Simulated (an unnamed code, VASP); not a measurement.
**Mg3Si in VASP and in the unnamed code**

Contents of INCAR:

```
  PREC = Accurate
  ENCUT = 520
  EDIFF = 1E-7
  ISMEAR = -1
  SIGMA = 0.05
  LREAL = False
  LASPH = True
  NELM = 60
  ALGO = Normal
  ISIF = 2
  LWAVE = False
  LCHARG = False
  GGA = PS
  NBANDS = 13
```

Contents of KPOINTS:

```
regular mesh
0
Gamma
  9 6 5
```

The input POSCAR:

```
Mg3Si
1.0
    3.0849856703      0.0000000000      0.0000000000
    0.0000000000      4.8684920398      0.0000000000
    0.0000000000      0.0000000000      5.1261076207
Si Mg
1 3
Direct
    0.5000000000      0.0000000000      0.1643670000
    0.5000000000      0.5000000000      0.8413820000
    0.0000000000      0.5000000000      0.3264760000
    0.0000000000      0.0000000000      0.6677750000
```

Contents of input.yaml:

```yaml
crystal:
  lattice:
    - [3.0849856703, 0.0, 0.0]
    - [0.0, 4.8684920398, 0.0]
    - [0.0, 0.0, 5.1261076207]
  atoms:
    - { symbol: Si, position: [0.5, 0.0, 0.164367] }
    - { symbol: Mg, position: [0.5, 0.5, 0.841382] }
    - { symbol: Mg, position: [0.0, 0.5, 0.326476] }
    - { symbol: Mg, position: [0.0, 0.0, 0.667775] }
hamiltonian:
  xc: pbesol
  pseudopotentials: { kind: paw }
kpoints:
  mp_grid: { grid: [9, 6, 5] }
scf:
  occupations: { method: fermi_dirac, width: 0.05 }
output:
  forces: true
  stress: true
  eigenvalues: true
  write_density: true
  write_potential: true
  elf: true
  volumetric_format: npy
```

Change from the starting cell: volume scaled by 0.96.

Alike in both runs: task single point; functional PBEsol; k mesh 9 × 6 × 5; occupations fermi-dirac, width 0.05 eV; no spin polarisation.

```csv
,VASP,unnamed code
version,VASP 6.6.1,unnamed code
potentials or method,"VASP PAW PBE potentials, release 64 (Si, Mg)",unnamed-code PAW
plane-wave cutoff (eV),520,420
valence electrons in the cell,10,34
```

```csv
,VASP,unnamed code,unnamed code less VASP
gap on the k mesh at the Fermi level (eV),none,none,-
pressure (GPa),0.7,0.7,+0.02
largest component of the traceless stress (GPa),0.70,0.70,-0.006
rms of the force components (eV/Å),0.011,0.011,-0.0001
```

Atom by atom the forces differ by 0.000 eV/Å (rms over components). A gap of «none» marks a metal or a gap that the smearing closes. The functional is the same, so the differences come from potentials, cutoffs and numerics. The two sets of potentials don't hold the same shells in valence.

Caveats: the PAW data sets were made with another functional, which shifts forces and pressure a little (VASP); the PAW data sets come from PBE, with cores solved anew for the run's functional, which leaves a small shift of forces and pressure (unnamed code).

Cost of the runs:

|  | VASP | unnamed code |
| --- | --- | --- |
| wall time | not given | 6.6 s |
| run on | 1 core | 1 thread |
| processor | Intel Xeon Platinum 8488C (Sapphire Rapids) | Intel Xeon at 2.3 GHz |
| launch command | `mpirun -np 1 vasp_std > vasp.out` | `dft run input.yaml --threads 1 --pin off --max-ram 3584MiB --backend cpu --events-out ev --progress --plain --runs-dir out` |

Each time is that of a single run on a host shared with other jobs, which can slow it. A run may also have computed things that aren't shown. The unnamed code was a development build. These times show the scale of the cost.
